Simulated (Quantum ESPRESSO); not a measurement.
# WN2 (P-6m2) in Quantum ESPRESSO: a series of runs, part 2 of 3

Quantum ESPRESSO 7.5. The steps go on from the part before.

## Step 3: Phonons, PBE, target pressure 10 GPa, at which the enthalpy is minimised

Input file pw.in:

```
&CONTROL
  calculation = 'scf'
  prefix = 'pwscf'
  outdir = './tmp'
  pseudo_dir = './pseudo'
  tprnfor = .true.
  tstress = .true.
  disk_io = 'low'
/
&SYSTEM
  ibrav = 0
  celldm(1) = 8
  nat = 3
  ntyp = 2
  ecutwfc = 84
  nbnd = 19
  occupations = 'smearing'
  smearing = 'fd'
  degauss = 0.00367493
/
&ELECTRONS
  conv_thr = 6d-10
  electron_maxstep = 120
  mixing_beta = 0.5
/
ATOMIC_SPECIES
W    183.8400 W.upf
N     14.0070 N.upf
CELL_PARAMETERS alat
  0.6889024276299   0.0000000000000   0.0000000000000
 -0.3444512138031   0.5966070030421   0.0000000000000
  0.0000000000000   0.0000000000000   0.9215033852608
ATOMIC_POSITIONS crystal
W      0.6666666667    0.3333333333    0.5000000000
N      0.0000000000    0.0000000000    0.1817509600
N      0.0000000000    0.0000000000    0.8182490400
K_POINTS automatic
6 6 4 0 0 1
```

Input file relax.in:

```
&CONTROL
  calculation = 'vc-relax'
  prefix = 'pwscf'
  outdir = './tmp'
  pseudo_dir = './pseudo'
  tprnfor = .true.
  tstress = .true.
  disk_io = 'low'
  nstep = 40
  forc_conv_thr = 0.0001
  etot_conv_thr = 1d-06
/
&SYSTEM
  ibrav = 0
  celldm(1) = 8
  nat = 3
  ntyp = 2
  ecutwfc = 84
  nbnd = 19
  occupations = 'smearing'
  smearing = 'fd'
  degauss = 0.00367493
/
&ELECTRONS
  conv_thr = 6d-10
  electron_maxstep = 120
  mixing_beta = 0.5
/
&IONS
  ion_dynamics = 'bfgs'
/
&CELL
  cell_dynamics = 'bfgs'
  press = 100
  press_conv_thr = 0.2
/
ATOMIC_SPECIES
W    183.8400 W.upf
N     14.0070 N.upf
CELL_PARAMETERS alat
  0.6889024276299   0.0000000000000   0.0000000000000
 -0.3444512138031   0.5966070030421   0.0000000000000
  0.0000000000000   0.0000000000000   0.9215033852608
ATOMIC_POSITIONS crystal
W      0.6666666667    0.3333333333    0.5000000000
N      0.0000000000    0.0000000000    0.1817509600
N      0.0000000000    0.0000000000    0.8182490400
K_POINTS automatic
6 6 4 0 0 1
```

Input file gamma.in:

```
&CONTROL
  calculation = 'bands'
  prefix = 'pwscf'
  outdir = './tmp'
  pseudo_dir = './pseudo'
  disk_io = 'low'
  verbosity = 'high'
/
&SYSTEM
  ibrav = 0
  celldm(1) = 8
  nat = 3
  ntyp = 2
  ecutwfc = 84
  nbnd = 19
  occupations = 'smearing'
  smearing = 'fd'
  degauss = 0.00367493
/
&ELECTRONS
  conv_thr = 1d-08
  electron_maxstep = 120
  mixing_beta = 0.5
  diago_full_acc = .true.
  startingwfc = 'random'
/
ATOMIC_SPECIES
W    183.8400 W.upf
N     14.0070 N.upf
CELL_PARAMETERS alat
  0.6834508192341  -0.0000000000068   0.0000000000000
 -0.3417254096111   0.5918857716974   0.0000000000000
  0.0000000000000   0.0000000000000   0.9200013125929
ATOMIC_POSITIONS crystal
W      0.6666666667    0.3333333333    0.5000000000
N      0.0000000000    0.0000000000    0.1811577906
N      0.0000000000    0.0000000000    0.8188422094
K_POINTS crystal
1
0.0 0.0 0.0 1
```

Input file scf2.in:

```
&CONTROL
  calculation = 'scf'
  prefix = 'pwscf'
  outdir = './tmp'
  pseudo_dir = './pseudo'
  tprnfor = .true.
  tstress = .true.
  disk_io = 'low'
/
&SYSTEM
  ibrav = 0
  celldm(1) = 8
  nat = 3
  ntyp = 2
  ecutwfc = 84
  nbnd = 19
  occupations = 'fixed'
/
&ELECTRONS
  conv_thr = 1d-13
  electron_maxstep = 120
  mixing_beta = 0.5
  startingpot = 'file'
/
ATOMIC_SPECIES
W    183.8400 W.upf
N     14.0070 N.upf
CELL_PARAMETERS alat
  0.6834508192341  -0.0000000000068   0.0000000000000
 -0.3417254096111   0.5918857716974   0.0000000000000
  0.0000000000000   0.0000000000000   0.9200013125929
ATOMIC_POSITIONS crystal
W      0.6666666667    0.3333333333    0.5000000000
N      0.0000000000    0.0000000000    0.1811577906
N      0.0000000000    0.0000000000    0.8188422094
K_POINTS automatic
6 6 4 0 0 1
```

Input file ph.in:

```
phonons of WN2
&INPUTPH
  prefix = 'pwscf'
  outdir = './tmp'
  tr2_ph = 1d-18
  fildyn = 'dyn'
  niter_ph = 90
  alpha_mix(1) = 0.7
  epsil = True
/
0.0000000000 0.0000000000 0.0000000000
```

Input file dynmat.in:

```
&INPUT
  fildyn = 'dyn'
  asr = 'crystal'
  lperm = .true.
  filout = 'dynmat.disp'
  fileig = 'dynmat.eig'
/
```

Input file dynmat_lo.in:

```
&INPUT
  fildyn = 'dyn'
  asr = 'crystal'
  filout = 'dynmat_lo.disp'
  fileig = 'dynmat_lo.eig'
  q(1) = 0
  q(2) = 0
  q(3) = 1
/
```

Potentials or basis: PseudoDojo 0.4.1 SR PBE standard.

Launch:

```bash
> OMP_NUM_THREADS=1 pw.x -in pw.in > pw.out
> OMP_NUM_THREADS=1 pw.x -in relax.in > relax.out
> OMP_NUM_THREADS=1 pw.x -in gamma.in > gamma.out
> OMP_NUM_THREADS=1 pw.x -in scf2.in > scf2.out
> OMP_NUM_THREADS=1 ph.x -in ph.in > ph.out
> OMP_NUM_THREADS=1 dynmat.x -in dynmat.in > dynmat.out
> OMP_NUM_THREADS=1 dynmat.x -in dynmat_lo.in > dynmat_lo.out
```

pw.out:

```text
This program is part of the open-source Quantum ESPRESSO suite
     for quantum simulation of materials; please cite
[... 9 lines left out ...]
     --------------------
     sticks:   dense  smooth     PW     G-vecs:    dense   smooth      PW
     Sum         703     703    211                20149    20149    3245

     Using Slab Decomposition

     bravais-lattice index     =            0
     lattice parameter (alat)  =       8.0000  a.u.
     unit-cell volume          =     193.9157 (a.u.)^3
     number of atoms/cell      =            3
     number of atomic types    =            2
     number of electrons       =        24.00
     number of Kohn-Sham states=           19
     kinetic-energy cutoff     =      84.0000  Ry
     charge density cutoff     =     336.0000  Ry
     scf convergence threshold =      6.0E-10
     mixing beta               =       0.5000
     number of iterations used =            8  plain     mixing
     Exchange-correlation= PBE
                           (   1   4   3   4   0   0   0)

     celldm(1)=   8.000000  celldm(2)=   0.000000  celldm(3)=   0.000000
     celldm(4)=   0.000000  celldm(5)=   0.000000  celldm(6)=   0.000000

     crystal axes: (cart. coord. in units of alat)
               a(1) = (   0.688902   0.000000   0.000000 )
               a(2) = (  -0.344451   0.596607   0.000000 )
               a(3) = (   0.000000   0.000000   0.921503 )

     reciprocal axes: (cart. coord. in units 2 pi/alat)
               b(1) = (  1.451584  0.838073 -0.000000 )
               b(2) = (  0.000000  1.676145  0.000000 )
               b(3) = (  0.000000 -0.000000  1.085183 )

     PseudoPot. # 1 for W  read from file:
     W.upf
     Pseudo is Norm-conserving + core correction, Zval = 14.0
     Generated using ONCVPSP code by D. R. Hamann
     Using radial grid of 1396 points,  8 beta functions with:
                l(1) =   0
                l(2) =   0
                l(3) =   1
                l(4) =   1
                l(5) =   2
                l(6) =   2
                l(7) =   3
                l(8) =   3

     PseudoPot. # 2 for N  read from file:
     N.upf
     Pseudo is Norm-conserving + core correction, Zval =  5.0
     Generated using ONCVPSP code by D. R. Hamann
     Using radial grid of 1058 points,  4 beta functions with:
                l(1) =   0
                l(2) =   0
                l(3) =   1
                l(4) =   1

     atomic species   valence    mass     pseudopotential
     W                14.00   183.84000     W ( 1.00)
     N                 5.00    14.00700     N ( 1.00)

     12 Sym. Ops. (no inversion) found

   Cartesian axes

     site n.     atom                  positions (alat units)
         1        W      tau(   1) = (   0.3444512   0.1988690   0.4607517  )
         2        N      tau(   2) = (   0.0000000   0.0000000   0.1674841  )
         3        N      tau(   3) = (   0.0000000   0.0000000   0.7540193  )

     number of k points=    14  Fermi-Dirac smearing, width (Ry)=  0.0037
                       cart. coord. in units 2pi/alat
        k(    1) = (   0.0000000   0.0000000   0.1356479), wk =   0.0277778
        k(    2) = (   0.0000000   0.0000000   0.4069437), wk =   0.0277778
        k(    3) = (   0.0000000   0.2793575   0.1356479), wk =   0.1666667
        k(    4) = (   0.0000000   0.2793575   0.4069437), wk =   0.1666667
        k(    5) = (   0.0000000   0.5587151   0.1356479), wk =   0.1666667
        k(    6) = (   0.0000000   0.5587151   0.4069437), wk =   0.1666667
        k(    7) = (   0.0000000  -0.8380726   0.1356479), wk =   0.0833333
        k(    8) = (   0.0000000  -0.8380726   0.4069437), wk =   0.0833333
        k(    9) = (   0.2419307   0.4190363   0.1356479), wk =   0.1666667
        k(   10) = (   0.2419307   0.4190363   0.4069437), wk =   0.1666667
        k(   11) = (   0.2419307   0.6983939   0.1356479), wk =   0.3333333
        k(   12) = (   0.2419307   0.6983939   0.4069437), wk =   0.3333333
        k(   13) = (   0.4838615   0.8380726   0.1356479), wk =   0.0555556
        k(   14) = (   0.4838615   0.8380726   0.4069437), wk =   0.0555556

     Dense  grid:    20149 G-vectors     FFT dimensions: (  36,  36,  45)

     Initial potential from superposition of free atoms

     starting charge      23.9995, renormalised to      24.0000
     Starting wfcs are   18 randomized atomic wfcs +    1 random wfcs

     Self-consistent Calculation

     iteration #  1     ecut=    84.00 Ry     beta= 0.50
     Davidson diagonalization with overlap
     ethr =  1.00E-02,  avg # of iterations =  5.1

     total energy              =    -193.06472858 Ry
     estimated scf accuracy    <       0.52760671 Ry

     iteration #  2     ecut=    84.00 Ry     beta= 0.50
     Davidson diagonalization with overlap
     ethr =  2.20E-03,  avg # of iterations =  2.0

     total energy              =    -193.15911137 Ry
     estimated scf accuracy    <       0.51770373 Ry

     iteration #  3     ecut=    84.00 Ry     beta= 0.50
     Davidson diagonalization with overlap
     ethr =  2.16E-03,  avg # of iterations =  1.3

     total energy              =    -193.25897399 Ry
     estimated scf accuracy    <       0.01081334 Ry

     iteration #  4     ecut=    84.00 Ry     beta= 0.50
     Davidson diagonalization with overlap
     ethr =  4.51E-05,  avg # of iterations =  2.7

     total energy              =    -193.26084405 Ry
     estimated scf accuracy    <       0.00092395 Ry

     iteration #  5     ecut=    84.00 Ry     beta= 0.50
     Davidson diagonalization with overlap
     ethr =  3.85E-06,  avg # of iterations =  4.9
[... 8 lines left out ...]
     total energy              =    -193.26096146 Ry
     estimated scf accuracy    <       0.00000347 Ry

     iteration #  7     ecut=    84.00 Ry     beta= 0.50
     Davidson diagonalization with overlap
     ethr =  1.45E-08,  avg # of iterations =  2.0

     total energy              =    -193.26096215 Ry
     estimated scf accuracy    <       0.00000012 Ry

     iteration #  8     ecut=    84.00 Ry     beta= 0.50
     Davidson diagonalization with overlap
     ethr =  5.14E-10,  avg # of iterations =  3.2

     total energy              =    -193.26096221 Ry
     estimated scf accuracy    <       0.00000004 Ry

     iteration #  9     ecut=    84.00 Ry     beta= 0.50
     Davidson diagonalization with overlap
     ethr =  1.55E-10,  avg # of iterations =  1.7

     End of self-consistent calculation

          k = 0.0000 0.0000 0.1356 (  2499 PWs)   bands (ev):

   -57.1556 -21.3656 -21.1385 -21.1385  -2.9555   4.4785   7.7397  11.6420
    11.6420  15.1992  15.1992  16.3914  19.3289  19.3289  21.2444  21.8997
    21.8997  25.9333  29.8903

          k = 0.0000 0.0000 0.4069 (  2488 PWs)   bands (ev):

   -57.1554 -21.3923 -21.1375 -21.1375  -2.2484   2.1576  10.9949  12.2832
    12.2832  13.7354  13.7354  15.0549  20.1374  20.1374  22.0921  22.0921
    22.1124  24.6648  26.5565

          k = 0.0000 0.2794 0.1356 (  2519 PWs)   bands (ev):

   -57.1412 -21.3573 -21.3254 -21.1864  -2.6429   4.5664   7.8654  10.6838
    11.9213  14.7947  14.8441  15.9710  19.4768  19.6804  21.7450  22.6920
    23.1782  26.3669  30.0963

          k = 0.0000 0.2794 0.4069 (  2497 PWs)   bands (ev):

   -57.1409 -21.3555 -21.3491 -21.1852  -2.1119   2.6257  10.5565  11.5534
    12.0934  13.1687  14.1025  15.3909  20.4109  20.6128  21.1656  22.1454
    23.8105  26.1150  27.1287

          k = 0.0000 0.5587 0.1356 (  2526 PWs)   bands (ev):

   -57.1122 -21.7743 -21.2809 -21.2443  -2.0085   4.5009   8.0467   9.4822
    12.1983  14.3386  14.3981  15.5111  20.2608  20.3056  22.2772  24.0483
    25.6189  27.4763  29.2479

          k = 0.0000 0.5587 0.4069 (  2521 PWs)   bands (ev):

   -57.1120 -21.7701 -21.2793 -21.2632  -1.8523   3.4742   9.5938  10.5858
    11.4771  12.6994  15.4088  16.0068  19.9725  21.0826  21.6340  22.6147
    24.8736  28.1116  29.2077

          k = 0.0000-0.8381 0.1356 (  2510 PWs)   bands (ev):

   -57.0977 -21.9737 -21.3274 -21.2032  -1.6804   4.3915   7.9028   9.1512
    12.1742  14.3288  14.3560  15.4204  20.8975  21.0853  22.8369  24.6154
    25.9918  26.7829  30.0080

          k = 0.0000-0.8381 0.4069 (  2530 PWs)   bands (ev):

   -57.0974 -21.9687 -21.3257 -21.2195  -1.7256   3.8219   9.1096  10.2522
    11.1780  12.9157  15.6100  16.1921  21.3318  21.3416  22.0869  22.8572
    23.3988  27.8540  30.8472

          k = 0.2419 0.4190 0.1356 (  2517 PWs)   bands (ev):

   -57.1195 -21.6329 -21.2994 -21.2647  -2.1683   4.5668   8.1524   9.7414
    11.9166  13.7104  14.9819  15.9042  19.7221  20.4002  21.8571  23.8265
    25.3410  27.1529  29.6165

          k = 0.2419 0.4190 0.4069 (  2527 PWs)   bands (ev):

   -57.1192 -21.6293 -21.2978 -21.2850  -1.9141   3.3021  10.0846  10.4488
    11.7002  12.7132  14.9756  16.0410  19.6752  21.1087  21.4081  22.5535
    25.1338  27.7240  28.5251

          k = 0.2419 0.6984 0.1356 (  2520 PWs)   bands (ev):

   -57.0977 -21.8717 -21.4387 -21.2033  -1.6794   4.4791   8.3001   9.2812
    11.3245  13.0776  15.4391  16.0209  19.8904  21.4485  22.4814  24.7672
    26.3814  27.9776  29.9569

          k = 0.2419 0.6984 0.4069 (  2528 PWs)   bands (ev):

   -57.0975 -21.8671 -21.4365 -21.2196  -1.7167   3.9152   9.2738  10.0422
    11.1844  12.9843  15.4505  16.4963  19.3996  21.3115  22.3161  22.7979
    25.1501  28.5867  30.2771

          k = 0.4839 0.8381 0.1356 (  2544 PWs)   bands (ev):

   -57.0904 -21.7749 -21.6673 -21.1827  -1.5118   4.5136   8.6212   9.8068
    10.0815  12.3076  16.3605  16.4716  18.9964  21.5391  22.9176  25.0273
    27.2670  28.9888  29.8584

          k = 0.4839 0.8381 0.4069 (  2514 PWs)   bands (ev):

   -57.0902 -21.7702 -21.6647 -21.1978  -1.6416   4.1739   8.9979   9.9456
    11.0592  13.7868  14.4661  17.2928  19.3868  19.6205  22.6264  23.2499
    26.7208  29.4878  29.5092

     the Fermi energy is    18.1440 ev

!    total energy              =    -193.26096221 Ry
     estimated scf accuracy    <          1.3E-10 Ry
     smearing contrib. (-TS)   =      -0.00000000 Ry
     internal energy E=F+TS    =    -193.26096221 Ry

     The total energy is F=E-TS. E is the sum of the following terms:
     one-electron contribution =     -23.59662870 Ry
     hartree contribution      =      26.77013984 Ry
     xc contribution           =     -45.41403770 Ry
     ewald contribution        =    -151.02043565 Ry

     convergence has been achieved in   9 iterations

     Forces acting on atoms (cartesian axes, Ry/au):

     atom    1 type  1   force =     0.00000000    0.00000000    0.00000000
     atom    2 type  2   force =     0.00000000   -0.00000000    0.00128435
     atom    3 type  2   force =     0.00000000    0.00000000   -0.00128435

     Total force =     0.001816     Total SCF correction =     0.000005

     Computing stress (Cartesian axis) and pressure

          total   stress  (Ry/bohr**3)                   (kbar)     P=       37.36
   0.00021145  -0.00000000   0.00000000           31.11       -0.00        0.00
  -0.00000000   0.00021145   0.00000000           -0.00       31.11        0.00
   0.00000000   0.00000000   0.00033911            0.00        0.00       49.88

=------------------------------------------------------------------------------=
   JOB DONE.
=------------------------------------------------------------------------------=
```

Run time: 5.3 min. Hardware: 1 thread of Intel Xeon Platinum 8259CL at 2.50GHz (Skylake/Cascade Lake), shared host; peak memory 0.07 GiB.

What came out:

```
Free energy                                             : -2629.4286 eV
Relaxed volume                                          : 9.41 Å³/atom
Relaxed cell                                            : a = 2.893 Å, b = 2.893 Å, c = 3.895 Å, α = 90.00°, β = 90.00°, γ = 120.00°
Space group after relaxing (to 0.05 Å)                  : P-6m2 (No. 187)
Pressure after relaxing                                 : 10.0 GPa
Electronic dielectric tensor (diagonal)                 : 14.44, 14.44, 10.87
Born charges (mean of the diagonal)                     : W +0.27; N -0.13 e
Highest phonon frequency at Γ, LO-TO splitting left out : 1095 cm⁻¹
Static dielectric tensor (diagonal)                     : 14.51, 14.51, 10.88
```

Step by step:
```tsv
step	energy change (eV)	largest force (eV/Å)	pressure (GPa)	volume (Å³)
1	0.0000	0.0330	3.74	28.74
2	0.0556	0.2058	16.55	27.83
3	0.0196	0.0490	9.81	28.25
4	0.0204	0.0161	9.99	28.24
5	0.0206	0.0004	10.01	28.24
```

Final structure:
```yaml
crystal:
  lattice:
    - [2.89333, 0.00000, 0.00000]
    - [-1.44667, 2.50570, 0.00000]
    - [0.00000, 0.00000, 3.89475]
  atoms:
    - { symbol: W, position: [0.66667, 0.33333, 0.50000] }
    - { symbol: N, position: [0.00000, 0.00000, 0.18116] }
    - { symbol: N, position: [0.00000, 0.00000, 0.81884] }
```

Levels at points of the mesh, in eV from the valence-band top:
| k point | band 10 | band 11 | band 12 | band 13 | band 14 | band 15 |
| --- | --- | --- | --- | --- | --- | --- |
| (0.00, 0.00, 0.12) | -2.11 | -2.11 | -0.98 | 2.03 | 2.03 | 4.06 |

Phonon frequencies in cm⁻¹ (negative: imaginary):
```
              q point                     frequencies
(0.000, 0.000, 0.000)  2 2 2 567 567 636 636 753 1095
```

Electronic dielectric tensor:
```
14.44  0.00  0.00
 0.00 14.44  0.00
 0.00  0.00 10.87
```

Born effective charge tensors (e):
atom 1, W
```
 0.57  0.00  0.00
 0.00  0.57  0.00
 0.00  0.00 -0.34
```
atom 2, N
```
-0.29  0.00  0.00
 0.00 -0.29  0.00
 0.00  0.00  0.18
```
atom 3, N
```
-0.29  0.00  0.00
 0.00 -0.29  0.00
 0.00  0.00  0.18
```

Optical modes at Γ, degenerate ones joined, polar ones without the macroscopic field:
| cm⁻¹ | components | symmetry | active in | IR intensity, summed ((D/Å)²/amu) |
| --- | --- | --- | --- | --- |
| 567 | 2 | E' | IR and Raman | 0.62 |
| 636 | 2 | E'' | Raman | 0.00 |
| 753 | 1 | A''2 | IR | 0.11 |
| 1095 | 1 | A'1 | Raman | 0.00 |

Static dielectric tensor, electrons and zone-centre modes:
```
14.51  0.00  0.00
 0.00 14.51  0.00
 0.00  0.00 10.88
```

Caveat: the mesh is thin for the dielectric tensor, Born charges and intensities, which usually come out too large; the cell is more than 3 GPa from zero pressure, which shifts response properties. Spin-orbit coupling is left out, which matters for the levels of W.

[end of part 2 of 3]
